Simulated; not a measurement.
Relaxed bulk ZnO:

```cif
data_structure
_symmetry_space_group_name_H-M 'P6_3mc'
_symmetry_Int_Tables_number 186
_cell_length_a 3.2794
_cell_length_b 3.2794
_cell_length_c 5.2932
_cell_angle_alpha 90.000
_cell_angle_beta 90.000
_cell_angle_gamma 120.000
_cell_volume 49.30
loop_
_atom_site_label
_atom_site_type_symbol
_atom_site_symmetry_multiplicity
_atom_site_Wyckoff_symbol
_atom_site_fract_x
_atom_site_fract_y
_atom_site_fract_z
_atom_site_occupancy
Zn1 Zn 2 b 0.66667 0.33333 0.50060 1
O1 O 2 b 0.66667 0.33333 0.87971 1
```

Miller indices refer to the conventional cell of P6_3mc (No. 186), a = 3.279 Å, b = 3.279 Å, c = 5.293 Å, α = 90.00°, β = 90.00°, γ = 120.00°. The bulk's gap is 0.74 eV.

The (100) slab of 8 planes, 9.5 Å thick with 15 Å of vacuum as cut; outer planes ZnO (top) and ZnO (bottom).

Method: DFT PBE, scalar-relativistic, plane waves, PAW. Plane waves to 420 eV, a k mesh through Γ of 8×5×1 on the computed 16-atom cell and Gaussian smearing (0.05 eV); no spin polarisation. A dipole correction removes the field between periodic images along c.

Results for the relaxed slab:

```
Surface energy (mean of both faces)                : 0.84 J/m²
Gap of the slab on the mesh                        : 0.92 eV
Bulk valence band top under the vacuum level       : 6.13 eV
Bulk conduction band bottom under the vacuum level : 5.39 eV
```

Relaxation lowers the energy by 0.347 J/m² a face; the largest move is 0.393 Å.

```
plane (bottom to top) atoms spacing to next, bulk (Å) relaxed (Å) change (%) rumpling (Å)
                    1    ZnO                      0.947        0.707       -25.3         0.336
                    2    ZnO                      1.893        1.976        +4.4         0.132
                    3    ZnO                      0.947        0.905        -4.4         0.097
                    4    ZnO                      1.893        1.920        +1.4         0.066
                    5    ZnO                      0.947        0.905        -4.4         0.066
                    6    ZnO                      1.893        1.976        +4.4         0.097
                    7    ZnO                      0.947        0.707       -25.3         0.132
                    8    ZnO                                                             0.336
```

An odd mesh misses points on the zone edge, so a gap read on it can be too wide. Gaps are read on the k points sampled, so a band crossing between them can be missed.

Wall time of the runs, where recorded: PBE cell relaxation (4 atoms), 4.6 s on 8 threads of Intel Xeon 6975P-C (Granite Rapids); PBE single point (2 runs, 4 to 16 atoms), 1.6 to 20 s each on 4 to 8 threads of Arm Neoverse V2; PBE relaxation (16 atoms), 1.9 min on 4 threads of Arm Neoverse V2. Launch command of the longest: `dft run input.yaml --threads 4 --pin off --max-ram 8192MiB --backend cpu --events-out ev --progress --plain --runs-dir out`. This isn't a like-for-like benchmark. The hosts were shared, so the times are rough. The program was a development build.
